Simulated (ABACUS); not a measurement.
# NbB2 (P6/mmm) in ABACUS: equation of state

How stiff is NbB2 in PBEsol, and what volume does it want? The cell is scaled to several volumes.

All numbers are computed with ABACUS 3.10.1; they aren't measurements. Logs are shortened: lines on timing, memory, paths and dates and some standing lists are left out, and cuts for length are marked.

## (1) The crystal as given

It takes space group P6/mmm (No. 191, hexagonal). Conventional cell: a = 3.086 Å, b = 3.086 Å, c = 3.306 Å, α = 90.00°, β = 90.00°, γ = 120.00°. Around Nb (site symmetry 6/mmm) lie 12 B at 2.43 Å. B (site symmetry -6m2) has 3 B at 1.78 Å as nearest neighbours.

## (2) Equation of state, PBEsol, 8.54 Å³/atom (volume scaled by 0.94)

INPUT

```
INPUT_PARAMETERS
suffix              NbB2
calculation         scf
basis_type          pw
pseudo_dir          ./
symmetry            1
dft_functional      pbesol
ecutwfc             82
pseudo_rcut         7
nspin               1
nbands              14
ks_solver           dav
smearing_method     fd
smearing_sigma      0.00367493
scf_thr             1e-08
scf_nmax            100
mixing_type         broyden
mixing_beta         0.7
cal_force           1
cal_stress          1
kpar                4
```

STRU

```
ATOMIC_SPECIES
Nb 92.9064 Nb.upf
B 10.8100 B.upf

LATTICE_CONSTANT
1.8897261246

LATTICE_VECTORS
3.0230027315 0.0000000000 0.0000000000
-1.5115013657 2.6179971612 0.0000000000
0.0000000000 0.0000000000 3.2385116754

ATOMIC_POSITIONS
Direct

Nb
0.0
1
0.0000000000 0.0000000000 0.0000000000 1 1 1

B
0.0
2
0.6666666667 0.3333333333 0.5000000000 1 1 1
0.3333333333 0.6666666667 0.5000000000 1 1 1
```

KPT

```
K_POINTS
0
Gamma
10 10 8 0 0 0
```

Potentials or basis: PseudoDojo NC SR 0.4.1 PBEsol standard, plane waves.

Command:

```bash
$ OMP_NUM_THREADS=1 mpirun -np 4 abacus > log
```

running log:

```text
ABACUS v3.10.1

               Atomic-orbital Based Ab-initio Computation at UStc

 ------------------------------------------------------------------------------------

 READING GENERAL INFORMATION
                           global_out_dir = OUT.NbB2/
                           global_in_card = INPUT
                               pseudo_dir = ./
                              orbital_dir =
                                    DSIZE = 4
                                    GSIZE = 1

 READING UNITCELL INFORMATION
                                    ntype = 2
                  lattice constant (Bohr) = 1.88973
              lattice constant (Angstrom) = 1

 READING ATOM TYPE 1
                               atom label = Nb
                      L=0, number of zeta = 1
                      L=1, number of zeta = 1
                      L=2, number of zeta = 1
             number of atom for this type = 1

 READING ATOM TYPE 2
                               atom label = B
                      L=0, number of zeta = 1
                      L=1, number of zeta = 1
                      L=2, number of zeta = 1
             number of atom for this type = 2

                        TOTAL ATOM NUMBER = 3
DIRECT COORDINATES
    atom                   x                   y                   z     mag                  vx                  vy                  vz
taud_Nb1            0.0000000000        0.0000000000        0.0000000000  0.0000        0.0000000000        0.0000000000        0.0000000000
taud_B1            0.6666666667        0.3333333333        0.5000000000  0.0000        0.0000000000        0.0000000000        0.0000000000
taud_B2            0.3333333333        0.6666666667        0.5000000000  0.0000        0.0000000000        0.0000000000        0.0000000000

                          Volume (Bohr^3) = 172.962
                             Volume (A^3) = 25.6302

 Lattice vectors: (Cartesian coordinate: in unit of a_0)
               +3.023                  +0                  +0
              -1.5115              +2.618                  +0
                   +0                  +0            +3.23851
 Reciprocal vectors: (Cartesian coordinate: in unit of 2 pi/a_0)
            +0.330797           +0.190986                  -0
                   -0           +0.381971                  -0
                   +0                  -0           +0.308784
 The esolver type has been set to : ksdft_pw

                PAO radial cut off (Bohr) = 7

 Read in pseudopotential file is Nb.upf
                     pseudopotential type = NC
          exchange-correlation functional = PBESOL
                 nonlocal core correction = 1
                        valence electrons = 13
                                     lmax = 2
                           number of zeta = 4
                     number of projectors = 6
                           L of projector = 0
[... 5 lines left out ...]
                PAO radial cut off (Bohr) = 7

 Read in pseudopotential file is B.upf
                     pseudopotential type = NC
          exchange-correlation functional = PBESOL
                 nonlocal core correction = 1
                        valence electrons = 3
                                     lmax = 1
                           number of zeta = 2
                     number of projectors = 4
                           L of projector = 0
                           L of projector = 0
                           L of projector = 1
                           L of projector = 1
     initial pseudo atomic orbital number = 18

 SETUP THE ELECTRONS NUMBER
            electron number of element Nb = 13
      total electron number of element Nb = 13
             electron number of element B = 3
       total electron number of element B = 6
            AUTOSET number of electrons:  = 19
                           occupied bands = 10
                                   NBANDS = 14
                                   NLOCAL = 27

%%%%%%%%%%%%%%%%%%%%%%%%%%%%%%%%%%%%%%%%%%%%%%%%%%%%%%%%%%%%%%%%%%%%%%%%%%%%%%%%%%%%%%%%%%%%%%%%%%%%%%%%%%
 Warning: the number of valence electrons in pseudopotential > 5 for Nb: [Kr] 4d4 5s1
 Pseudopotentials with additional electrons can yield (more) accurate outcomes, but may be less efficient.
 If you're confident that your chosen pseudopotential is appropriate, you can safely ignore this warning.
%%%%%%%%%%%%%%%%%%%%%%%%%%%%%%%%%%%%%%%%%%%%%%%%%%%%%%%%%%%%%%%%%%%%%%%%%%%%%%%%%%%%%%%%%%%%%%%%%%%%%%%%%%

 SETUP THE PLANE WAVE BASIS
 energy cutoff for charge/potential (unit:Ry) = 328
            fft grid for charge/potential = [ 36, 36, 36 ]
                        fft grid division = [ 1, 1, 1 ]
        big fft grid for charge/potential = [ 36, 36, 36 ]
                                     nbxx = 46656
                                     nrxx = 46656

 SETUP PLANE WAVES FOR CHARGE/POTENTIAL
                    number of plane waves = 17351
                         number of sticks = 745

 PARALLEL PW FOR CHARGE/POTENTIAL
     PROC   COLUMNS(POT)             PW
        1            745          17351
 --------------- sum -------------------
        1            745          17351
                            number of |g| = 862
[... 76 lines left out ...]
       2 -0.10000000  0.10000000  0.00000000  0.0075       1
       3 -0.20000000  0.20000000  0.00000000  0.0075       2
       4 -0.30000000  0.30000000  0.00000000  0.0075       3
       5 -0.40000000  0.40000000  0.00000000  0.0075       4
       6  0.50000000  0.50000000  0.00000000  0.0037       5
[... 22 lines left out ...]
      29  0.00000000  0.00000000  0.25000000  0.0025     200
      30 -0.10000000  0.10000000  0.25000000  0.0150     201
[... 40 further k points ...]

                               nkstot now = 70
[... K-POINTS DIRECT COORDINATES: 70 rows ...]

           k-point number in this process = 18
       minimum distributed K point number = 17
[... stars of the k points ...]

[... K-POINTS CARTESIAN COORDINATES: 18 rows ...]

[... K-POINTS DIRECT COORDINATES: 18 rows ...]

 SETUP PLANE WAVES FOR WAVE FUNCTIONS
     energy cutoff for wavefunc (unit:Ry) = 82
              fft grid for wave functions = [ 36, 36, 36 ]
                    number of plane waves = 3085
                         number of sticks = 235

 PARALLEL PW FOR WAVE FUNCTIONS
     PROC   COLUMNS(POT)             PW
        1            235           3085
 --------------- sum -------------------
        1            235           3085

 SETUP NONLOCAL PSEUDOPOTENTIALS IN PLANE WAVE BASIS
 Nb non-local projectors:
 projector 1 L=0
 projector 2 L=0
 projector 3 L=1
 projector 4 L=1
 projector 5 L=2
 projector 6 L=2
 B non-local projectors:
 projector 1 L=0
 projector 2 L=0
 projector 3 L=1
 projector 4 L=1
      TOTAL NUMBER OF NONLOCAL PROJECTORS = 34

 Init Non-Local PseudoPotential table :
 Init Non-Local-Pseudopotential done.

                                     npwx = 2180

 Make real space PAO into reciprocal space.
       max mesh points in Pseudopotential = 701
     dq(describe PAO in reciprocal space) = 0.01
                                    max q = 1091

 number of pseudo atomic orbitals for Nb is 4
WARNING: norm of atomic wavefunction # 3 of atomic type Nb is 0.997934, renormalized
WARNING: norm of atomic wavefunction # 4 of atomic type Nb is 0.98691, renormalized

 number of pseudo atomic orbitals for B is 2
WARNING: norm of atomic wavefunction # 1 of atomic type B is 0.999867, renormalized
WARNING: norm of atomic wavefunction # 2 of atomic type B is 0.997368, renormalized

 -------------------------------------------
 SELF-CONSISTENT
 -------------------------------------------
                                 init_chg = atomic

 PW ALGORITHM --------------- ION=   1  ELEC=   1--------------------------------

 Density error is 0.895247716833
                          Error Threshold = 0.01
----------------------------------------------------------
     Energy           Rydberg                 eV
----------------------------------------------------------
 E_KohnSham     -136.0412651038      -1850.9363685407
 E_Harris       -141.2369033087      -1921.6266528732
 E_Fermi        1.5259772693         20.7619858815
----------------------------------------------------------
[... 63 lines left out ...]
 Density error is 1.34805481693e-09
                          Error Threshold = 2.59786456455e-09
----------------------------------------------------------
     Energy           Rydberg                 eV
----------------------------------------------------------
 E_KohnSham     -136.4154747445      -1856.0277518998
 E_KS(sigma->0) -136.4151240636      -1856.0229806415
 E_Harris       -136.4154225812      -1856.0270421818
 E_band         0.6695016244         9.1090369121
 E_one_elec     -3.0069274689        -40.9113470502
 E_Hartree      14.8782950923        202.4295897805
 E_xc           -31.2834323040       -425.6329323312
 E_Ewald        -117.0027087021      -1591.9035197824
 E_entropy(-TS) -0.0007013618        -0.0095425164
 E_descf        0.0000000000         0.0000000000
 E_exx          0.0000000000         0.0000000000
 E_Fermi        1.4720549010         20.0283344223
----------------------------------------------------------

 charge density convergence is achieved
 final etot is -1856.0277519 eV
 EFERMI = 20.028334422 eV

 STATE ENERGY(eV) AND OCCUPATIONS    NSPIN == 1
 1/18 kpoint (Cartesian) = 0.0000 0.0000 0.0000 (2159 pws)
       1       -35.5105     0.00250000
       2       -11.7785     0.00250000
       3       -11.2152     0.00250000
       4       -11.2152     0.00250000
       5        5.30120     0.00250000
       6        15.3816     0.00250000
       7        15.4457     0.00250000
       8        15.4457     0.00250000
       9        16.8248     0.00250000
      10        21.4878    5.26740e-16
      11        21.4878    5.26740e-16
      12        23.4895    2.15879e-33
      13        23.4895    2.15878e-33
      14        24.5888    6.11227e-43
[... 66 lines left out ...]
       1       -35.3854     0.00750000
       2       -12.1879     0.00750000
       3       -11.6037     0.00750000
       4       -11.4399     0.00750000
       5        9.05708     0.00750000
       6        10.1408     0.00750000
       7        14.4327     0.00750000
       8        15.2027     0.00750000
       9        15.6348     0.00750000
      10        20.4434    1.86117e-06
      11        21.8591    9.39378e-19
      12        22.9621    2.47047e-28
      13        23.6246    4.35091e-34
      14        26.3841    4.67476e-58

[... levels at 12 further k points ...]

------------------------------------------------------------------------------------------
 TOTAL-FORCE (eV/Angstrom)
------------------------------------------------------------------------------------------
                       Nb1         0.0000000000         0.0000000000         0.0000000000
                        B1         0.0000000000         0.0000000000         0.0000000000
                        B2         0.0000000000         0.0000000000         0.0000000000
------------------------------------------------------------------------------------------

----------------------------------------------------------------
 TOTAL-STRESS (KBAR)
----------------------------------------------------------------
       238.4059240554        -0.0000000046         0.0000000000
        -0.0000000046       238.4059240534         0.0000000000
        -0.0000000000        -0.0000000000       193.4741730055
----------------------------------------------------------------
 TOTAL-PRESSURE: 223.428674 KBAR

 --------------------------------------------
 !FINAL_ETOT_IS -1856.0277518997665993 eV
 --------------------------------------------
```

Run time: 5.9 s. Hardware: 4 MPI ranks of Intel Xeon 6975P-C (Granite Rapids), shared host; peak memory 0.28 GiB.

Results:

```
Free energy            : -1856.0278 eV
Pressure               : 22.3 GPa
Band gap on the k mesh : none (metal or under the smearing width)
```

Caveat: there are fewer bands than atomic start orbitals, so a level may be missed at k points of high symmetry.

## (3) Equation of state, PBEsol, 8.73 Å³/atom (volume scaled by 0.96)

INPUT is that of step 2.

STRU: that of step 2 with these lines changed.

```diff
@@ -8,5 +8,5 @@
 LATTICE_VECTORS
-3.0230027315 0.0000000000 0.0000000000
--1.5115013657 2.6179971612 0.0000000000
-0.0000000000 0.0000000000 3.2385116754
+3.0442921846 0.0000000000 0.0000000000
+-1.5221460923 2.6364343684 0.0000000000
+0.0000000000 0.0000000000 3.2613188471
```

KPT is that of step 2.

Potentials or basis: PseudoDojo NC SR 0.4.1 PBEsol standard, plane waves.

Command:

```bash
$ OMP_NUM_THREADS=1 mpirun -np 4 abacus > log
```

Run time: 5.8 s. Hardware: 4 MPI ranks of Intel Xeon 6975P-C (Granite Rapids), shared host; peak memory 0.32 GiB.

It converged, with:

* Free energy: -1856.0904 eV
* Pressure: 14.5 GPa
* Band gap on the k mesh: none (metal or under the smearing width)

Caveat: there are fewer bands than atomic start orbitals, so a level may be missed at k points of high symmetry.

## (4) Equation of state, PBEsol, 8.91 Å³/atom (volume scaled by 0.98)

INPUT is that of step 3.

STRU: that of step 3 with these lines changed.

```diff
@@ -8,5 +8,5 @@
 LATTICE_VECTORS
-3.0442921846 0.0000000000 0.0000000000
--1.5221460923 2.6364343684 0.0000000000
-0.0000000000 0.0000000000 3.2613188471
+3.0652879665 0.0000000000 0.0000000000
+-1.5326439833 2.6546172490 0.0000000000
+0.0000000000 0.0000000000 3.2838114120
```

KPT is that of step 3.

Command:

```bash
$ OMP_NUM_THREADS=1 mpirun -np 4 abacus > log
```

Wall time 5.7 s (4 MPI ranks of Intel Xeon 6975P-C (Granite Rapids), shared host); peak memory 0.32 GiB.

The run converged. Its results:

```yaml
Free_energy: -1856.1276 eV
Pressure: 7.4 GPa
Band_gap_on_the_k_mesh: none (metal or under the smearing width)
```

Caveat: there are fewer bands than atomic start orbitals, so a level may be missed at k points of high symmetry.

## (5) Equation of state, PBEsol, 9.09 Å³/atom

INPUT is that of step 4.

STRU: that of step 4 with these lines changed.

```diff
@@ -8,5 +8,5 @@
 LATTICE_VECTORS
-3.0652879665 0.0000000000 0.0000000000
--1.5326439833 2.6546172490 0.0000000000
-0.0000000000 0.0000000000 3.2838114120
+3.0860000000 0.0000000000 0.0000000000
+-1.5430000000 2.6725543961 0.0000000000
+0.0000000000 0.0000000000 3.3060000000
```

KPT is that of step 4.

Command:

```bash
$ OMP_NUM_THREADS=1 mpirun -np 4 abacus > log
```

It took 6.3 s on 4 MPI ranks of Intel Xeon 6975P-C (Granite Rapids), shared host; peak memory 0.32 GiB.

It converged, with:

| Quantity | Value |
| --- | --- |
| Free energy | -1856.1418 eV |
| Pressure | 1.0 GPa |
| Band gap on the k mesh | none (metal or under the smearing width) |

Caveat: there are fewer bands than atomic start orbitals, so a level may be missed at k points of high symmetry.

## (6) Equation of state, PBEsol, 9.27 Å³/atom (volume scaled by 1.02)

INPUT is that of step 5.

STRU: that of step 5 with these lines changed.

```diff
@@ -8,5 +8,5 @@
 LATTICE_VECTORS
-3.0860000000 0.0000000000 0.0000000000
--1.5430000000 2.6725543961 0.0000000000
-0.0000000000 0.0000000000 3.3060000000
+3.1064376817 0.0000000000 0.0000000000
+-1.5532188409 2.6902539476 0.0000000000
+0.0000000000 0.0000000000 3.3278946778
```

KPT is that of step 5.

Potentials or basis: PseudoDojo NC SR 0.4.1 PBEsol standard, plane waves.

Command:

```bash
$ OMP_NUM_THREADS=1 mpirun -np 4 abacus > log
```

Run time: 7.4 s. Hardware: 4 MPI ranks of Intel Xeon 6975P-C (Granite Rapids), shared host; peak memory 0.32 GiB.

Results (log left out):

```
Free energy            : -1856.1352 eV
Pressure               : -4.8 GPa
Band gap on the k mesh : none (metal or under the smearing width)
```

Caveat: there are fewer bands than atomic start orbitals, so a level may be missed at k points of high symmetry.

## (7) Equation of state, PBEsol, 9.45 Å³/atom (volume scaled by 1.04)

INPUT is that of step 6.

STRU: that of step 6 with these lines changed.

```diff
@@ -8,5 +8,5 @@
 LATTICE_VECTORS
-3.1064376817 0.0000000000 0.0000000000
--1.5532188409 2.6902539476 0.0000000000
-0.0000000000 0.0000000000 3.3278946778
+3.1266099202 0.0000000000 0.0000000000
+-1.5633049601 2.7077236186 0.0000000000
+0.0000000000 0.0000000000 3.3495049890
```

KPT is that of step 6.

Command:

```bash
$ OMP_NUM_THREADS=1 mpirun -np 4 abacus > log
```

Run time: 7.8 s. Hardware: 4 MPI ranks of Intel Xeon 6975P-C (Granite Rapids), shared host; peak memory 0.32 GiB.

It converged, with:

```yaml
Free_energy: -1856.1097 eV
Pressure: -10.1 GPa
Band_gap_on_the_k_mesh: none (metal or under the smearing width)
```

Caveat: there are fewer bands than atomic start orbitals, so a level may be missed at k points of high symmetry.

## (8) Equation of state, PBEsol, 9.63 Å³/atom (volume scaled by 1.06)

INPUT is that of step 7.

STRU: that of step 7 with these lines changed.

```diff
@@ -8,5 +8,5 @@
 LATTICE_VECTORS
-3.1266099202 0.0000000000 0.0000000000
--1.5633049601 2.7077236186 0.0000000000
-0.0000000000 0.0000000000 3.3495049890
+3.1465251700 0.0000000000 0.0000000000
+-1.5732625850 2.7249707309 0.0000000000
+0.0000000000 0.0000000000 3.3708399909
```

KPT is that of step 7.

Command:

```bash
$ OMP_NUM_THREADS=1 mpirun -np 4 abacus > log
```

It took 7.2 s on 4 MPI ranks of Intel Xeon 6975P-C (Granite Rapids), shared host; peak memory 0.32 GiB.

Results (log left out):

```
Free energy            : -1856.0671 eV
Pressure               : -14.9 GPa
Band gap on the k mesh : none (metal or under the smearing width)
```

Caveat: there are fewer bands than atomic start orbitals, so a level may be missed at k points of high symmetry.

## (9) Equation of state, PBEsol

Potentials or basis: PseudoDojo NC SR 0.4.1 PBEsol standard, plane waves.

This step only gathers the single runs of the series.

What came out:

| Property | Result |
| --- | --- |
| Equilibrium volume | 9.12 Å³/atom |
| Bulk modulus at fixed shape and positions | 302 GPa |
| Pressure derivative of the bulk modulus | 4.0 |

Energy against volume, from the lowest point:
```tsv
volume (Å³/atom)	energy (meV/atom)
8.543	38.01
8.725	17.14
8.907	4.73
9.089	0.00
9.271	2.21
9.452	10.70
9.634	24.89
```

Caveat: the cell was scaled at fixed shape and fractional positions, which overstates the stiffness of a crystal with free parameters, most of all of layers and chains.
